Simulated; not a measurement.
Here is a calculation.

The input input.yaml:

```yaml
crystal:
  lattice:
    - [3.187, 0.0, 0.0]
    - [0.0, 3.187, 0.0]
    - [0.0, 0.0, 3.187]
  atoms:
    - { symbol: Ta, position: [0.5, 0.5, 0.5] }
    - { symbol: Ru, position: [0.0, 0.0, 0.0] }
hamiltonian:
  xc: pbe
  pseudopotentials: { kind: paw }
  dispersion: d4
kpoints:
  mp_grid: { grid: [8, 8, 8] }
scf:
  occupations: { method: fermi_dirac, width: 0.05 }
output:
  forces: true
  stress: true
  eigenvalues: true
relax:
  f_tol: 0.01
  max_steps: 40
  cell: { stress_tol: 0.05 }
```

Potentials or basis: built-in PAW.

Launch:

```console
$ dft run input.yaml --threads 2 --pin off --max-ram 5632MiB --backend cpu --events-out ev --progress --plain --runs-dir out
```

**Question.** What does it give for the space group after relaxing (to 0.05 Å)?

**Answer.** Pm-3m (No. 221).

**Question.** What does it give for the relaxed cell?

**Answer.** a = 3.158 Å, b = 3.158 Å, c = 3.158 Å, α = 90.00°, β = 90.00°, γ = 90.00°.

**Question.** Predict the relaxed volume.

**Answer.** 15.75 Å³/atom.

The path:
| step | energy change (eV) | largest force (eV/Å) | volume (Å³) |
| --- | --- | --- | --- |
| 1 | 0.0000 | 0.0000 | 32.37 |
| 2 | -0.0185 | 0.0000 | 31.60 |
| 3 | -0.0187 | 0.0000 | 31.50 |
| 4 | -0.0183 | 0.0000 | 31.50 |

Caveat: the plane-wave basis is chosen anew once the cell has moved, so the energies of steps on either side of that aren't comparable; pairwise dispersion overbinds metals, which lowers pressure and volume. Spin-orbit coupling is left out, which matters for the levels of Ta.

The PBE+D4 cell relaxation behind this (2 atoms in its input) took 4.8 s on 2 threads of Arm Neoverse V1, with a peak memory of 0.31 GiB. The host was shared with other jobs. The program was a development build.
